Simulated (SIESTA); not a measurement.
Crystal: BiO.

```
Bi O
1.0
     1.99990    1.15464    3.12233
    -1.99990    1.15464    3.12233
     0.00000   -2.30928    3.12233
Bi O
1 1
Direct
  0.00727 0.00727 0.00727
  0.26773 0.26773 0.26773
```

The cell comes from a database or a generator and needn't be the stable form of this composition.

Base run:

| Quantity | Value |
| --- | --- |
| Program | SIESTA 5.4.2 |
| Functional | PBEsol |
| Potentials or basis | PseudoDojo 0.4 standard (PBEsol files) |
| Basis | DZP (energy shift 0.003 Ry; two zetas on semicore shells) |
| Grid cutoff | 800 Ry |
| Energy shift | 0.003 Ry |
| k mesh | 8 × 8 × 8 |
| Occupations | fermi-dirac, width 0.05 eV |
| Spin | no spin polarisation |

Its results: band gap on the k mesh none (metal or under the smearing width); pressure -0.6 GPa; largest force 0.046 eV/Å.

Task: The run is repeated on the same cell with these changes: functional from PBEsol to PBE; potentials or basis from PseudoDojo 0.4 standard (PBEsol files) to PseudoDojo 0.4 standard (PBE files). What comes out?

Result: Band gap on the k mesh none (metal or under the smearing width); pressure 2.7 GPa; largest force 0.025 eV/Å.

Caveats: spin-orbit coupling is left out, which moves the levels of the heavy elements; the basis of atomic orbitals isn't converged, which shifts pressures, moduli and gaps; an odd number of electrons without spin polarisation forces a metal; a magnetic or distorted state may lie lower.

Not every run made on this cell is shown here.

Wall times with 2 atoms in the input: PBE band structure, 29 s on one thread of Intel Xeon 6975P-C (Granite Rapids); PBEsol band structure, 33 s on one thread of Intel Xeon Platinum 8488C (Sapphire Rapids). Launch command of the longer: `siesta < BiO.fdf > BiO.out 2>&1`. This isn't a like-for-like benchmark. The hosts were shared with other jobs, which can slow a run.
